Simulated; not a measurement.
# LaNiC2 (Amm2): a series of runs, part 3 of 3

The steps go on from the part before.

## (6) Single point, PBE, collinear spin, ferromagnetic start

The input, input.yaml:

```yaml
crystal:
  lattice:
    - [3.99680262, 0.0, 0.0]
    - [0.0, 2.26940313, 3.0597332]
    - [0.0, -2.26940313, 3.0597332]
  atoms:
    - { symbol: La, position: [0.0, 0.00053969, 0.00053969] }
    - { symbol: Ni, position: [0.5, 0.61157844, 0.61157844], spin: 1.0 }
    - { symbol: C, position: [0.5, 0.15180245, 0.45107842] }
    - { symbol: C, position: [0.5, 0.45107842, 0.15180245] }
hamiltonian:
  xc: pbe
  pseudopotentials: { kind: paw }
magnetization:
  spin_polarized: true
kpoints:
  mp_grid: { grid: [7, 7, 7] }
scf:
  occupations: { method: gaussian, width: 0.015 }
output:
  forces: true
  stress: true
  eigenvalues: true
  write_density: true
  write_potential: true
  elf: true
  volumetric_format: npy
```

Potentials or basis: built-in PAW.

The run is started by

```console
$ dft run input.yaml --threads 2 --pin off --max-ram 5632MiB --backend cpu --events-out ev --progress --plain --runs-dir out
```

Output:

```text
Warning: RAYON_NUM_THREADS=2 ignored (pool sized by the plan → 2); use --threads N
Engine: dft, x86_64-unknown-linux-gnu
Pseudopotentials: kind: paw
Pseudopotential: La, paw, valence charge 11, recommended cutoff 420 eV (normal), La.paw
Pseudopotential: Ni, paw, valence charge 18, recommended cutoff 420 eV (normal), Ni.paw
Pseudopotential: C, paw, valence charge 4, recommended cutoff 420 eV (normal), C.paw
Functional definition: PBE
  parameter kappa = 0.804
  parameter beta = 0.06672455060314922
  exchange = pbe_x(kappa = kappa, mu = beta*pi^2/3)
  correlation = pbe_c(beta = beta)
Crystal: 4 atoms, lattice volume = 55.506 Å³
Basis set: ecut = 420 eV, 1109 PW (Γ), exchange–correlation on 54×54×54 points (8 copies of the dense FFT grid, shifted against one another)
Bands: 23, of which v1, the nominal top of the filled ones, is band 19 counted from 1 (18 counted from 0)
Symmetry: 4 space group operations
Space group: Amm2 (ITA 38), of the structure as read, at distance tolerance 3.8e-5 Å
Magnetic group: BNS 38.187 (UNI 285), of the structure as read, at distance tolerance 3.8e-5 Å
k-points: 64 of 343 (time reversal used)
Non-local potential: La, projectors of the file, l = 0: 3, l = 1: 2, l = 2: 2, l = 3: 3
Non-local potential: Ni, projectors of the file, l = 0: 3, l = 1: 2, l = 2: 3, l = 3: 1
Non-local potential: C, projectors of the file, l = 0: 2, l = 1: 2, l = 2: 1
PAW form: soft (Blöchl's): semilocal exchange-correlation on the pseudo side does not see the compensation charge
PAW one-centre angular grid: La, 590 points (default); XC on 64 Gauss nodes
PAW one-centre angular grid: Ni, 590 points (default); XC on 64 Gauss nodes
PAW one-centre angular grid: C, 110 points (default); XC on 64 Gauss nodes
Initial density: superposition of atomic densities (chi_scale 0.1, normalization cell, long waves kept (reshape's long-wave potential 0.00 eV rms))
Starting moments: Σ|m| = 1 μB on 1 of 4 sites
Initial wavefunctions: pseudopotential atomic-orbital guess
Functional: x = pbe(κ = 0.804, μ = 0.2195149727645171), c = pbe(β = 0.06672455060314922)
[... 20 lines left out ...]
SCF iter  17: F=—  HF=-12592.715680 eV  |F-HF|=—  |Δ(HF+E_count)|=   2.44e-9  Δρ=8.66e-7 (↑8.66e-7 ↓7.26e-7)  dr2=1.01e-9  dr2_m=5.89e-11  M=0.066 μB ∫|m|=0.067 μB  β_m=0.78  ethr=1.25e-11  ⟨swp⟩=2.0  Hψ=4672  notcnv=0  defer=55
SCF iter  18: F=-12592.715680 eV  HF=-12592.715680 eV  |F-HF|=1.20e-10  |Δ(HF+E_count)|=  7.64e-10  Δρ=4.51e-7 (↑4.51e-7 ↓1.67e-7)  dr2=1.51e-10  dr2_m=2.04e-11  M=0.066 μB ∫|m|=0.067 μB  ethr=2.74e-12  ⟨swp⟩=8.0  Hψ=18399  notcnv=0
SCF 1 converged in 18 iterations: F = -12592.715680 eV  dr2 = 1.51e-10
SCF converged after 18 iterations
Magnetization: 0.0660 μB (18.5330 up, 18.4670 down)
Absolute magnetization: 0.0668 μB (∫|ρ↑−ρ↓|, with the PAW one-centre terms)
Spin contamination: 0.0001 ħ² per cell (⟨S²⟩ above its minimum at these occupations)
Per-site moments (μB) at R_I (Å): [(0.011655482532144969, 1.1554026693572625), (0.015054040773277055, 0.8123968862961206), (0.001565109411613343, 0.5603217040177236), (0.0015651094116133333, 0.5603217040177236)]
Free energy (F): -12592.715680 eV
Harris-Foulkes:  -12592.715680 eV  (|F-HF|=1.20e-10)
Internal energy: -12592.715260 eV  (E = F + TS)
E sigma→0 (E₀):  -12592.715470 eV
Entropy (-TS):   -0.000419 eV (-0.105 meV/atom)
Fermi energy:    13.822598 eV
--- Per-component energies (eV) ---
  E_band       = -346.552733
  E_kinetic    = 652.824833
  E_local      = -5275.690990  (includes V_loc(G=0)·N_el)
  E_nonlocal   = 783.138003
  E_hartree    = 2234.625493
  E_xc         = -321.415654
  E_vxc        = -377.582674  (∫ρ·V_xc dr)
  E_paw        = -7242.473152  (= ΣΔE_a)
  E_vpaw       = -598.492310  (= ΣTr[D̂ρ^β])
  E_aug_tail   = 0.000490  (compensation charges beyond the density's cutoff)
  E_ewald      = -3423.724282
  E_smearing   = -0.000419  (= −TS)
  E_closure    = -0.000000  (closes the sum)
  Σ components = -12592.715680   (vs F -12592.715680, Δ=0.00e0)
--- Forces (eV/Å), atoms counted from 1 ---
  atom   1  La     0.00000000     0.00000000    -0.00332205
  atom   2  Ni     0.00000000     0.00000000     0.02623505
  atom   3  C      0.00000000    -0.11253541    -0.01145662
  atom   4  C      0.00000000     0.11253541    -0.01145662
  max |Σ_I F_I| component: 2.38e-7 eV/Å
--- Stress (GPa, compression-positive) ---
        0.638334       0.000000       0.000000
        0.000000       2.587900       0.000000
        0.000000       0.000000       1.305235
  P = ⅓ Tr σ = 1.5105 GPa (15.105 kbar)
--- Band table (eV; the first three rows and the last of 128) ---
  k-point 0 ↑: bands = ["-90.0698", "-50.5813", "-50.5770", "-50.2398", "-18.7021", "-2.4622", "-2.3378", "-2.2411", "-1.4230", "5.9000", "7.5810", "8.8144", "9.9204", "10.5465", "11.1987", "11.5236", "12.0961", "12.7894", "14.1152", "14.2795", "14.6734", "15.7746", "16.1599"]
  k-point 1 ↑: bands = ["-90.0698", "-50.5813", "-50.5771", "-50.2398", "-18.6888", "-2.6611", "-2.4364", "-2.2180", "-1.1912", "5.7294", "7.6601", "9.0503", "9.6775", "10.7002", "11.2377", "11.5258", "11.7249", "12.5832", "14.1096", "14.6545", "14.7147", "15.8416", "16.1635"]
  k-point 2 ↑: bands = ["-90.0698", "-50.5814", "-50.5772", "-50.2398", "-18.6585", "-3.1458", "-2.3771", "-2.2043", "-0.8561", "5.3879", "7.9167", "9.1899", "9.3802", "10.9595", "11.0445", "11.2827", "11.5941", "12.4341", "14.0282", "14.6670", "15.2926", "15.9476", "16.1608"]
  k-point 63 ↓: bands = ["-90.0510", "-50.5671", "-50.5569", "-50.2201", "-18.5353", "-2.9558", "-2.8452", "-2.5839", "-1.1326", "5.5727", "7.2361", "8.9340", "9.3865", "10.6029", "11.1246", "11.6230", "11.7419", "12.2733", "13.7356", "15.4492", "15.9632", "16.0331", "16.0581"]
```

rho_z.tsv:

```text
# z_ang	rho[e/angstrom^3]	rho_spin[e/angstrom^3]
# format = dft-planar-average/11
# lattice	3.996802620	0.000000000	0.000000000
# lattice	0.000000000	2.269403130	3.059733200
# lattice	0.000000000	-2.269403130	3.059733200
# sites	4
# site	57	0.000000000	0.000000000	0.003302615
# site	28	1.998401310	0.000000000	3.742533715
# site	6	1.998401310	-0.679177823	1.844654614
# site	6	1.998401310	0.679177823	1.844654614
0.000000	5.441340e-1	9.746686e-4
0.141092	5.681176e-1	1.023022e-3
0.282184	5.784572e-1	1.057311e-3
0.423276	5.696536e-1	1.061271e-3
0.564368	5.420504e-1	9.969095e-4
0.705460	5.009939e-1	8.633243e-4
[... 19 lines left out ...]
3.527299	4.809253e-1	8.744504e-4
3.668391	5.135203e-1	9.199251e-4
```

v_z.tsv:

```text
# z_ang	v_es[eV]	v_tot_up[eV]	v_tot_dn[eV]
# format = dft-planar-average/11
# xc	pbe
# density_cutoff_ev	1680
# datasets	La=:simpson_from_first_knot:soft	Ni=:simpson_from_first_knot:soft	C=:simpson_from_first_knot:soft
# lattice	3.996802620	0.000000000	0.000000000
# lattice	0.000000000	2.269403130	3.059733200
# lattice	0.000000000	-2.269403130	3.059733200
# sites	4
# site	57	0.000000000	0.000000000	0.003302615
# site	28	1.998401310	0.000000000	3.742533715
# site	6	1.998401310	-0.679177823	1.844654614
# site	6	1.998401310	0.679177823	1.844654614
0.000000	2.969721e0	-9.110976e0	-9.093196e0
0.141092	1.858696e0	-1.038967e1	-1.037226e1
0.282184	8.412863e-1	-1.147433e1	-1.145763e1
0.423276	4.962089e-1	-1.176428e1	-1.174877e1
0.564368	1.243814e0	-1.081520e1	-1.080148e1
0.705460	3.128373e0	-8.591294e0	-8.579636e0
[... 19 lines left out ...]
3.527299	4.221220e0	-7.347986e0	-7.329994e0
3.668391	3.721671e0	-8.113626e0	-8.095697e0
```

Wall time 20 s (2 threads of Intel Xeon Platinum 8259CL at 2.50GHz (Skylake/Cascade Lake), shared host); peak memory 0.55 GiB.

Results:

```yaml
Free_energy: -12592.7157 eV
Pressure: 1.5 GPa
Largest_force: 0.113 eV/Å
Band_gap_on_the_k_mesh: none (metal or under the smearing width)
Net_moment: 0.07 μB per cell
Absolute_moment: 0.07 μB per cell
```

Forces on the atoms (eV/Å):
```
La   0.000  0.000 -0.003
Ni   0.000  0.000  0.026
C    0.000 -0.113 -0.011
C    0.000  0.113 -0.011
```

Levels at points of the mesh, in eV from the Fermi level:
Spin up:
| k point | band 15 | band 16 | band 17 | band 18 | band 19 | band 20 | band 21 | band 22 |
| --- | --- | --- | --- | --- | --- | --- | --- | --- |
| (0.00, 0.00, 0.00) | -2.62 | -2.30 | -1.73 | -1.03 | 0.29 | 0.46 | 0.85 | 1.95 |
Spin down:
| k point | band 16 | band 17 | band 18 | band 19 | band 20 | band 21 |
| --- | --- | --- | --- | --- | --- | --- |
| (0.00, 0.00, 0.00) | -2.28 | -1.71 | -1.02 | 0.32 | 0.47 | 0.87 |

Caveat: the starting moments weren't kept.

## (7) The runs side by side

| smearing | gap on the mesh (eV) | pressure (GPa) | moment (μB) | largest force (eV/Å) |
| --- | --- | --- | --- | --- |
| gaussian 0.027 eV | none | 1.5 | 0.00 | 0.11 |
| gaussian 0.028 eV | none | 1.5 | 0.00 | 0.11 |
| gaussian 0.013 eV | none | 1.5 | 0.07 | 0.11 |
| gaussian 0.014 eV | none | 1.5 | 0.07 | 0.11 |
| gaussian 0.015 eV | none | 1.5 | 0.07 | 0.11 |

Alike in all rows: task single point; level PBE; potentials or basis built-in PAW; spin collinear, ferromagnetic start; cell as given; k mesh 7 × 7 × 7; cutoff (eV) 420.

Every run on the cell as given and a fine mesh finds a metal.

Caveats: the starting moments weren't kept.

Absolute energies hang on the potentials; compare differences alone.
